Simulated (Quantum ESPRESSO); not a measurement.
Crystal: SnSb (Stistaite).

```
Sb Sn
1.0
     2.15341    1.24327    3.57375
    -2.15341    1.24327    3.57375
     0.00000   -2.48655    3.57375
Sb Sn
1 1
Direct
  0.50000 0.50000 0.50000
  0.00000 0.00000 0.00000
```

Base run:

```yaml
Program: Quantum ESPRESSO 7.5
Functional: LDA
Potentials_or_basis: PseudoDojo 0.4.1 SR LDA standard
Cutoff: 1143 eV
Density_cutoff: 4572 eV
k_mesh: 8 × 8 × 8
Occupations: fermi-dirac, width 0.05 eV
Spin: no spin polarisation
```

Its results: band gap on the k mesh none (metal or under the smearing width); pressure -2.3 GPa.

Question: The run is repeated on the same cell with these changes: functional from LDA to PBEsol; potentials or basis from PseudoDojo 0.4.1 SR LDA standard to PseudoDojo 0.4.1 SR PBEsol standard; cutoff from 1143 eV to 1088 eV; density cutoff from 4572 eV to 4354 eV. What comes out?

Answer: Band gap on the k mesh none (metal or under the smearing width); pressure -1.0 GPa.

Caveats: spin-orbit coupling is left out, which moves the levels of the heavy elements.

Wall times with 2 atoms in the input: PBEsol band structure, 2.8 min; LDA band structure, 2.8 min. They ran on one thread of Arm Neoverse V1. The times give a sense of scale, and aren't a controlled comparison. The hosts were shared with other jobs, which can slow a run.
